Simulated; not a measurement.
# TiNi (P-1): further runs

Runs on TiNi. Level: LDA. Tasks: single point, equation of state.

Everything below comes from runs of the program. Logs are shortened: lines on timing, memory, paths and dates and some standing lists are left out, and cuts for length are marked.

## 1. The crystal as given

The typed cell holds 4 atoms: a = 2.800 Å, b = 4.171 Å, c = 4.671 Å, α = 90.11°, β = 95.55°, γ = 90.02°.

The cell is a database's computed one.

## 2. Single point, LDA, collinear spin, ferromagnetic start, 12.76 Å³/atom (volume scaled by 0.94)

input.yaml reads:

```yaml
crystal:
  lattice:
    - [2.7427294316, 0.0, 0.0]
    - [-0.0012822782, 4.0859417527, 0.0]
    - [-0.4426347995, -0.0088799416, 4.5541576923]
  atoms:
    - { symbol: Ni, position: [0.020959, 0.24946, 0.178047], spin: 1.0 }
    - { symbol: Ni, position: [0.979041, 0.75054, 0.821953], spin: 1.0 }
    - { symbol: Ti, position: [0.564608, 0.749553, 0.288322], spin: 1.0 }
    - { symbol: Ti, position: [0.435392, 0.250447, 0.711678], spin: 1.0 }
hamiltonian:
  xc: lda
  pseudopotentials: { kind: paw }
magnetization:
  spin_polarized: true
kpoints:
  mp_grid: { grid: [10, 7, 6] }
scf:
  occupations: { method: fermi_dirac, width: 0.05 }
output:
  forces: true
  stress: true
  eigenvalues: true
```

Potentials or basis: built-in PAW.

Run with:

```
$ dft run input.yaml --threads 2 --pin off --max-ram 5632MiB --backend cpu --events-out ev --progress --plain --runs-dir out
```

The program printed:

```text
Warning: RAYON_NUM_THREADS=2 ignored (pool sized by the plan → 2); use --threads N
Engine: dft, aarch64-unknown-linux-gnu
Pseudopotentials: kind: paw
Pseudopotential: Ni, paw, valence charge 18, recommended cutoff 420 eV (normal), Ni.paw
Pseudopotential: Ti, paw, valence charge 12, recommended cutoff 420 eV (normal), Ti.paw
Functional definition: SPW92
  exchange = slater_x
  correlation = pw_c
Crystal: 4 atoms, lattice volume = 51.037 Å³
Basis set: ecut = 420 eV, 1017 PW (Γ)
Bands: 39, of which v1, the nominal top of the filled ones, is band 30 counted from 1 (29 counted from 0)
Symmetry: 2 space group operations
Space group: P-1 (ITA 2), of the structure as read, at distance tolerance 3.7e-5 Å
Magnetic group: BNS 2.4 (UNI 4), of the structure as read, at distance tolerance 3.7e-5 Å
k-points: 212 of 420
Non-local potential: Ni, projectors of the file, l = 0: 3, l = 1: 2, l = 2: 3, l = 3: 1
Non-local potential: Ti, projectors of the file, l = 0: 3, l = 1: 2, l = 2: 3, l = 3: 1
PAW form: soft (Blöchl's): semilocal exchange-correlation on the pseudo side does not see the compensation charge
PAW frozen core: Ni, regenerated for the run's functional, and the local potential with it (the file was generated under x = pbe(κ = 0.804, μ = 0.2195149727645171), c = pbe(β = 0.06672455060314922))
PAW frozen core: Ti, regenerated for the run's functional, and the local potential with it (the file was generated under x = pbe(κ = 0.804, μ = 0.2195149727645171), c = pbe(β = 0.06672455060314922))
PAW one-centre angular grid: Ni, 590 points (default); XC on 64 Gauss nodes
PAW one-centre angular grid: Ti, 590 points (default); XC on 64 Gauss nodes
Initial density: superposition of atomic densities (chi_scale 0.1, normalization cell)
Starting moments: Σ|m| = 4 μB on 4 of 4 sites
Initial wavefunctions: pseudopotential atomic-orbital guess
Functional: x = slater, c = lda
SCF iter   1: F=—  HF=-16449.167411 eV  |F-HF|=—  |Δ(HF+E_count)|=         —  Δρ=1.37e-1 (↑1.37e-1 ↓6.06e-2)  dr2=3.70e0  dr2_m=4.14e0  M=0.208 μB ∫|m|=0.300 μB  β_m=0.30  ethr=3.10e-3  ⟨swp⟩=4.3  Hψ=50437  notcnv=0  defer=1
Mixer restart at iter 1: flushing history
preconditioner: auto → Kerker (q_TF=auto, 2.803 Å⁻¹)  [metal: Δε(μ)=0.008 eV  Ē_g=5.225 eV  σ=0.050 eV  W_gap=0.04  n_scr=20 (ndim 8)  ℏωp=27.5 eV  f_vac=0.000  D(μ)=2.25/eV (n_scr^D=20)]
spin=Collinear: Kerker preconditioning applied to the charge; magnetization (m = ρ↑ − ρ↓) channel mixes plain (no charge-response kernel on spin).
SCF iter   2: F=—  HF=-16447.585541 eV  |F-HF|=—  |Δ(HF+E_count)|=    1.58e0  Δρ=7.53e-2 (↑7.42e-2 ↓7.53e-2)  dr2=2.15e0  dr2_m=2.26e0  M=0.166 μB ∫|m|=0.215 μB  β_m=0.53  ethr=3.10e-3  ⟨swp⟩=2.0  Hψ=28033  notcnv=0  defer=529
SCF iter   3: F=—  HF=-16448.566600 eV  |F-HF|=—  |Δ(HF+E_count)|=   9.81e-1  Δρ=3.95e-2 (↑3.95e-2 ↓2.82e-2)  dr2=3.18e-1  dr2_m=4.90e-1  M=0.113 μB ∫|m|=0.139 μB  β_m=0.69  ethr=3.10e-3  ⟨swp⟩=3.0  Hψ=27904  notcnv=0  defer=529
SCF iter   4: F=—  HF=-16449.096092 eV  |F-HF|=—  |Δ(HF+E_count)|=   5.29e-1  Δρ=1.70e-2 (↑1.17e-2 ↓1.70e-2)  dr2=3.72e-1  dr2_m=4.35e-3  M=0.022 μB ∫|m|=0.031 μB  β_m=0.75  ethr=5.29e-4  ⟨swp⟩=2.8  Hψ=29633  notcnv=0  defer=525
SCF iter   5: F=—  HF=-16449.079555 eV  |F-HF|=—  |Δ(HF+E_count)|=   1.65e-2  Δρ=3.94e-3 (↑3.94e-3 ↓2.89e-3)  dr2=1.35e-2  dr2_m=3.12e-4  M=0.005 μB ∫|m|=0.010 μB  β_m=0.87  ethr=5.29e-4  ⟨swp⟩=2.0  Hψ=25042  notcnv=0  defer=525
SCF iter   6: F=—  HF=-16449.089614 eV  |F-HF|=—  |Δ(HF+E_count)|=   1.01e-2  Δρ=4.41e-3 (↑4.41e-3 ↓4.22e-3)  dr2=2.57e-2  dr2_m=1.19e-5  M=0.002 μB ∫|m|=0.003 μB  β_m=0.87  ethr=2.25e-5  ⟨swp⟩=2.7  Hψ=28723  notcnv=0  defer=532
SCF iter   7: F=—  HF=-16449.087704 eV  |F-HF|=—  |Δ(HF+E_count)|=   1.91e-3  Δρ=2.62e-4 (↑2.62e-4 ↓2.45e-4)  dr2=1.12e-4  dr2_m=4.81e-6  M=0.001 μB ∫|m|=0.002 μB  β_m=0.94  ethr=2.25e-5  ⟨swp⟩=2.0  Hψ=25521  notcnv=0  defer=532
SCF iter   8: F=—  HF=-16449.087679 eV  |F-HF|=—  |Δ(HF+E_count)|=   2.49e-5  Δρ=1.07e-4 (↑1.07e-4 ↓1.01e-4)  dr2=1.84e-5  dr2_m=3.65e-8  M=0.000 μB ∫|m|=0.000 μB  β_m=0.93  ethr=1.87e-7  ⟨swp⟩=2.0  Hψ=24654  notcnv=0  defer=532
SCF iter   9: F=—  HF=-16449.087686 eV  |F-HF|=—  |Δ(HF+E_count)|=   7.25e-6  Δρ=5.53e-5 (↑5.53e-5 ↓4.39e-5)  dr2=5.58e-6  dr2_m=2.28e-8  M=0.000 μB ∫|m|=0.000 μB  β_m=0.97  ethr=3.07e-8  ⟨swp⟩=2.0  Hψ=25257  notcnv=0  defer=532
SCF iter  10: F=—  HF=-16449.087686 eV  |F-HF|=—  |Δ(HF+E_count)|=   8.91e-8  Δρ=7.49e-6 (↑7.49e-6 ↓4.63e-6)  dr2=1.04e-7  dr2_m=3.45e-9  M=0.000 μB ∫|m|=0.000 μB  β_m=0.98  ethr=9.30e-9  ⟨swp⟩=2.1  Hψ=22444  notcnv=0  defer=532
SCF iter  11: F=—  HF=-16449.087686 eV  |F-HF|=—  |Δ(HF+E_count)|=   1.44e-8  Δρ=2.35e-6 (↑1.61e-6 ↓2.35e-6)  dr2=6.83e-9  dr2_m=1.34e-10  M=0.000 μB ∫|m|=0.000 μB  β_m=0.96  ethr=1.73e-10  ⟨swp⟩=2.0  Hψ=25318  notcnv=0  defer=532
SCF iter  12: F=-16449.087686 eV  HF=-16449.087686 eV  |F-HF|=2.20e-8  |Δ(HF+E_count)|=   2.01e-9  Δρ=3.44e-6 (↑3.32e-6 ↓3.44e-6)  dr2=2.34e-8  dr2_m=2.07e-12  M=0.000 μB ∫|m|=0.000 μB  ethr=1.14e-11  ⟨swp⟩=7.0  Hψ=55658  notcnv=0
SCF 1 converged in 12 iterations: F = -16449.087686 eV  dr2 = 2.34e-8
WARN: the starting moments were not kept: the SCF closed with an absolute magnetisation of 3.6e-6 μB, where they sum to 4 μB in size (4 sites). That is at most 0.1 of that sum. Measured as dr2_m measures the in/out step, that magnetisation stands 2.4e-12 eV from none, at or under the dr2_threshold of 1.0e-7 eV: it is no larger than a step whose dr2_m would equal this threshold. The system may hold no moment; this SCF shows only that its start led to no more than that. To try another start: raise the starting moments (crystal.atoms[].spin, magnetization.per_species, magnetization.initial_magnetization, or on a non-collinear deck that types none of these the spinor_matrix: blocks that start its atoms; where the total moment is fixed, keep their sum and leave initial_magnetization as it is; typed ones take the place of any that the run laid by itself, positive ones on a crystal's lanthanoids without a Hubbard term where scf.initial_density.shell_occupations: [] is typed) or, if the notice of its spin-set hold's release reads "site moments contracting" or "site moments show no strong build", lengthen the hold (scf.mixing.spin_hold: { on: { confirm: 4 } }). Each may lead to a state that holds a moment. A second SCF, from the converged charge density, with the starting moments and any scf.initial_density.shell_occupations laid on it anew, would have followed, and was not run: the deck does not ask for one (magnetization.retry_lost_moments is false, the default). To let it run, set magnetization.retry_lost_moments: true and run the deck again, where that key's refused combinations let it; where memory then withholds it, that run's warning says so.
SCF converged after 12 iterations
Magnetization: 0.0000 μB (30.0000 up, 30.0000 down)
Absolute magnetization: 0.0000 μB (∫|ρ↑−ρ↓|, with the PAW one-centre terms)
Spin contamination: 0.0000 ħ² per cell (⟨S²⟩ above its minimum at these occupations)
Per-site moments (μB) at R_I (Å): [(-2.578056550776612e-7, 1.0201649626125224), (-2.578056551147881e-7, 1.0201649626125224), (9.845076714984954e-7, 1.0201649626125224), (9.845076714945053e-7, 1.0201649626125224)]
Free energy (F): -16449.087686 eV
Harris-Foulkes:  -16449.087686 eV  (|F-HF|=2.20e-8)
Internal energy: -16449.052905 eV  (E = F + TS)
E sigma→0 (E₀):  -16449.070295 eV
Entropy (-TS):   -0.034781 eV (-8.695 meV/atom)
Fermi energy:    16.849990 eV
--- Per-component energies (eV) ---
  E_band       = -854.889974
  E_kinetic    = 1119.046261
  E_local      = -9136.887734  (includes V_loc(G=0)·N_el)
  E_nonlocal   = 1293.383151
  E_hartree    = 3862.164311
  E_xc         = -366.756374
  E_vxc        = -467.864398  (∫ρ·V_xc dr)
  E_paw        = -5119.831046  (= ΣΔE_a)
  E_vpaw       = -1386.909392  (= ΣTr[D̂ρ^β])
  E_aug_tail   = 0.001075  (compensation charges beyond the density's cutoff)
  E_ewald      = -8101.692691
  E_core_change = 1.520142  (= ΣΔE_core)
  E_smearing   = -0.034781  (= −TS)
  E_closure    = 0.000000  (closes the sum)
  Σ components = -16449.087686   (vs F -16449.087686, Δ=0.00e0)
--- Forces (eV/Å), atoms counted from 1 ---
  atom   1  Ni     0.03642302     0.01318316    -0.09692787
  atom   2  Ni    -0.03642302    -0.01318316     0.09692787
  atom   3  Ti     0.03385526     0.00975493    -0.14132231
  atom   4  Ti    -0.03385526    -0.00975493     0.14132231
  max |Σ_I F_I| component: 0.00e0 eV/Å
--- Stress (GPa, compression-positive) ---
       -2.546030       0.012749      -0.224545
        0.012749      -1.750547       0.169793
       -0.224544       0.169793      -1.954503
  P = ⅓ Tr σ = -2.0837 GPa (-20.837 kbar)
--- Band table (eV; the first three rows and the last of 424) ---
  k-point 0 ↑: bands = ["-85.9391", "-85.9328", "-46.8349", "-46.7929", "-46.7504", "-46.7293", "-46.6979", "-46.6948", "-39.4389", "-39.3743", "-16.1324", "-16.1035", "-15.8922", "-15.8625", "-15.6663", "-15.6496", "8.9912", "12.3491", "12.8936", "12.9321", "12.9730", "14.3817", "14.5703", "14.6521", "14.9623", "15.1612", "15.2274", "15.3833", "16.3440", "16.9768", "16.9874", "17.2006", "17.9942", "19.3769", "19.3902", "19.5722", "19.7948", "19.8645", "19.9753"]
  k-point 1 ↑: bands = ["-85.9391", "-85.9328", "-46.8348", "-46.7930", "-46.7502", "-46.7296", "-46.6980", "-46.6948", "-39.4364", "-39.3762", "-16.1251", "-16.0932", "-15.8999", "-15.8775", "-15.6656", "-15.6505", "9.2216", "12.3518", "12.8955", "13.0013", "13.0109", "14.3922", "14.4520", "14.7236", "14.9516", "15.0804", "15.1030", "15.3022", "16.1730", "16.9275", "16.9820", "17.1754", "17.6443", "19.3183", "19.4322", "19.5566", "19.6305", "19.8269", "20.2625"]
  k-point 2 ↑: bands = ["-85.9390", "-85.9328", "-46.8346", "-46.7932", "-46.7499", "-46.7303", "-46.6981", "-46.6948", "-39.4309", "-39.3804", "-16.1088", "-16.0666", "-15.9170", "-15.9137", "-15.6633", "-15.6531", "9.8646", "11.9228", "12.9979", "13.1188", "13.2880", "14.1656", "14.4098", "14.6971", "14.8213", "14.9298", "15.0638", "15.1857", "15.9593", "16.8957", "16.9376", "17.0939", "17.3290", "18.6231", "19.2662", "19.3907", "19.6478", "19.8630", "21.4611"]
  k-point 211 ↓: bands = ["-85.9336", "-85.9322", "-46.8188", "-46.8103", "-46.7480", "-46.7475", "-46.7225", "-46.7192", "-39.3280", "-39.3164", "-16.2894", "-16.2759", "-16.0319", "-16.0130", "-15.8401", "-15.8197", "12.6494", "12.8843", "13.2381", "13.2815", "13.8776", "13.9352", "14.2911", "14.3565", "14.5770", "14.8657", "15.9321", "16.1435", "16.2624", "16.4543", "16.6450", "17.1067", "17.7792", "18.2634", "19.4871", "19.9257", "20.0172", "20.8367", "21.8457"]
```

It took 32 s on 2 threads of Arm Neoverse V2, shared host; peak memory 0.86 GiB.

Results:

```yaml
Free_energy: -16449.0877 eV
Pressure: -2.1 GPa
Largest_force: 0.146 eV/Å
Band_gap_on_the_k_mesh: none (metal or under the smearing width)
Net_moment: 0.00 μB per cell
Absolute_moment: 0.00 μB per cell
```

Caveat: the PAW data sets come from PBE, with cores solved anew for the run's functional, which leaves a small shift of forces and pressure; the starting moments weren't kept.

## 3. Single point, LDA, collinear spin, ferromagnetic start, 13.03 Å³/atom (volume scaled by 0.96)

Changes to input.yaml since step 2:

```diff
@@ -2,5 +2,5 @@
   lattice:
-    - [2.7427294316, 0.0, 0.0]
-    - [-0.0012822782, 4.0859417527, 0.0]
-    - [-0.4426347995, -0.0088799416, 4.5541576923]
+    - [2.762045064, 0.0, 0.0]
+    - [-0.0012913086, 4.1147169385, 0.0]
+    - [-0.4457520487, -0.0089424785, 4.5862302821]
   atoms:
```

Potentials or basis: built-in PAW.

Run with:

```
$ dft run input.yaml --threads 2 --pin off --max-ram 5632MiB --backend cpu --events-out ev --progress --plain --runs-dir out
```

Wall time 32 s (2 threads of Arm Neoverse V2, shared host); peak memory 0.87 GiB.

It converged, with:

* Free energy: -16449.0609 eV
* Pressure: -5.7 GPa
* Largest force: 0.215 eV/Å
* Band gap on the k mesh: none (metal or under the smearing width)
* Net moment: 0.00 μB per cell
* Absolute moment: 0.00 μB per cell

Caveat: the PAW data sets come from PBE, with cores solved anew for the run's functional, which leaves a small shift of forces and pressure; the starting moments weren't kept.

## 4. Single point, LDA, collinear spin, ferromagnetic start, 13.30 Å³/atom (volume scaled by 0.98)

Changes to input.yaml since step 3:

```diff
@@ -2,5 +2,5 @@
   lattice:
-    - [2.762045064, 0.0, 0.0]
-    - [-0.0012913086, 4.1147169385, 0.0]
-    - [-0.4457520487, -0.0089424785, 4.5862302821]
+    - [2.7810942526, 0.0, 0.0]
+    - [-0.0013002145, 4.1430951935, 0.0]
+    - [-0.4488262979, -0.0090041527, 4.617860456]
   atoms:
```

Run with:

```
$ dft run input.yaml --threads 2 --pin off --max-ram 5632MiB --backend cpu --events-out ev --progress --plain --runs-dir out
```

Run time: 33 s. Hardware: 2 threads of Arm Neoverse V2, shared host; peak memory 0.87 GiB.

It converged, with:

| Quantity | Value |
| --- | --- |
| Free energy | -16449.0107 eV |
| Pressure | -9.0 GPa |
| Largest force | 0.277 eV/Å |
| Band gap on the k mesh | none (metal or under the smearing width) |
| Net moment | 0.00 μB per cell |
| Absolute moment | 0.00 μB per cell |

Caveat: the PAW data sets come from PBE, with cores solved anew for the run's functional, which leaves a small shift of forces and pressure; the starting moments weren't kept.

## 5. Single point, LDA, collinear spin, ferromagnetic start, 13.57 Å³/atom

Changes to input.yaml since step 4:

```diff
@@ -2,5 +2,5 @@
   lattice:
-    - [2.7810942526, 0.0, 0.0]
-    - [-0.0013002145, 4.1430951935, 0.0]
-    - [-0.4488262979, -0.0090041527, 4.617860456]
+    - [2.799886, 0.0, 0.0]
+    - [-0.001309, 4.1710899291, 0.0]
+    - [-0.451859, -0.0090649934, 4.6490631623]
   atoms:
@@ -23 +23,5 @@
   eigenvalues: true
+  write_density: true
+  write_potential: true
+  elf: true
+  volumetric_format: npy
```

Run with:

```
$ dft run input.yaml --threads 2 --pin off --max-ram 5632MiB --backend cpu --events-out ev --progress --plain --runs-dir out
```

Run time: 38 s. Hardware: 2 threads of Arm Neoverse V2, shared host; peak memory 0.88 GiB.

Results (log left out):

| Quantity | Value |
| --- | --- |
| Free energy | -16448.9395 eV |
| Pressure | -11.9 GPa |
| Largest force | 0.333 eV/Å |
| Band gap on the k mesh | none (metal or under the smearing width) |
| Net moment | 0.00 μB per cell |
| Absolute moment | 0.00 μB per cell |

Caveat: the PAW data sets come from PBE, with cores solved anew for the run's functional, which leaves a small shift of forces and pressure; the starting moments weren't kept.

## 6. Single point, LDA, collinear spin, ferromagnetic start, 13.85 Å³/atom (volume scaled by 1.02)

Changes to input.yaml since step 5:

```diff
@@ -2,5 +2,5 @@
   lattice:
-    - [2.799886, 0.0, 0.0]
-    - [-0.001309, 4.1710899291, 0.0]
-    - [-0.451859, -0.0090649934, 4.6490631623]
+    - [2.8184288318, 0.0, 0.0]
+    - [-0.0013176691, 4.1987138462, 0.0]
+    - [-0.4548515309, -0.0091250282, 4.6798525574]
   atoms:
```

Potentials or basis: built-in PAW.

Run with:

```
$ dft run input.yaml --threads 2 --pin off --max-ram 5632MiB --backend cpu --events-out ev --progress --plain --runs-dir out
```

It took 40 s on 2 threads of Arm Neoverse V2, shared host; peak memory 0.88 GiB.

It converged, with:

| Quantity | Value |
| --- | --- |
| Free energy | -16448.8496 eV |
| Pressure | -14.5 GPa |
| Largest force | 0.383 eV/Å |
| Band gap on the k mesh | none (metal or under the smearing width) |
| Net moment | 0.00 μB per cell |
| Absolute moment | 0.00 μB per cell |

Caveat: the PAW data sets come from PBE, with cores solved anew for the run's functional, which leaves a small shift of forces and pressure; the starting moments weren't kept.

## 7. Single point, LDA, collinear spin, ferromagnetic start, 14.12 Å³/atom (volume scaled by 1.04)

Changes to input.yaml since step 6:

```diff
@@ -2,5 +2,5 @@
   lattice:
-    - [2.8184288318, 0.0, 0.0]
-    - [-0.0013176691, 4.1987138462, 0.0]
-    - [-0.4548515309, -0.0091250282, 4.6798525574]
+    - [2.8367308305, 0.0, 0.0]
+    - [-0.0013262257, 4.2259789858, 0.0]
+    - [-0.4578051951, -0.0091842833, 4.7102420618]
   atoms:
```

Run with:

```
$ dft run input.yaml --threads 2 --pin off --max-ram 5632MiB --backend cpu --events-out ev --progress --plain --runs-dir out
```

Run time: 41 s. Hardware: 2 threads of Arm Neoverse V2, shared host; peak memory 0.89 GiB.

Results (log left out):

| Item | Value |
| --- | --- |
| Free energy | -16448.7430 eV |
| Pressure | -16.9 GPa |
| Largest force | 0.429 eV/Å |
| Band gap on the k mesh | none (metal or under the smearing width) |
| Net moment | 0.00 μB per cell |
| Absolute moment | 0.00 μB per cell |

Caveat: the PAW data sets come from PBE, with cores solved anew for the run's functional, which leaves a small shift of forces and pressure; the starting moments weren't kept.

## 8. Single point, LDA, collinear spin, ferromagnetic start, 14.39 Å³/atom (volume scaled by 1.06)

Changes to input.yaml since step 7:

```diff
@@ -2,5 +2,5 @@
   lattice:
-    - [2.8367308305, 0.0, 0.0]
-    - [-0.0013262257, 4.2259789858, 0.0]
-    - [-0.4578051951, -0.0091842833, 4.7102420618]
+    - [2.8547996669, 0.0, 0.0]
+    - [-0.0013346732, 4.2528967752, 0.0]
+    - [-0.4607212303, -0.0092427835, 4.7402444125]
   atoms:
```

Run with:

```
$ dft run input.yaml --threads 2 --pin off --max-ram 5632MiB --backend cpu --events-out ev --progress --plain --runs-dir out
```

Wall time 41 s (2 threads of Arm Neoverse V2, shared host); peak memory 0.9 GiB.

Results (log left out):

| Quantity | Value |
| --- | --- |
| Free energy | -16448.6215 eV |
| Pressure | -18.9 GPa |
| Largest force | 0.470 eV/Å |
| Band gap on the k mesh | none (metal or under the smearing width) |
| Net moment | 0.00 μB per cell |
| Absolute moment | 0.00 μB per cell |

Caveat: the PAW data sets come from PBE, with cores solved anew for the run's functional, which leaves a small shift of forces and pressure; the starting moments weren't kept.

## 9. Equation of state, LDA, collinear spin, ferromagnetic start

Potentials or basis: built-in PAW.

No new run: the results of the series are fitted here.

What came out:

```
Equilibrium volume                        : 12.62 Å³/atom (rough: see the caveat)
Bulk modulus at fixed shape and positions : 191 GPa (rough)
```

Energy against volume, from the lowest point:
| volume (Å³/atom) | energy (meV/atom) |
| --- | --- |
| 12.759 | 0.00 |
| 13.031 | 6.69 |
| 13.302 | 19.25 |
| 13.574 | 37.04 |
| 13.845 | 59.52 |
| 14.117 | 86.17 |
| 14.388 | 116.54 |

Caveat: the minimum lies near or beyond the end of the volumes run; the cell was scaled at fixed shape and fractional positions, which overstates the stiffness of a crystal with free parameters, most of all of layers and chains.
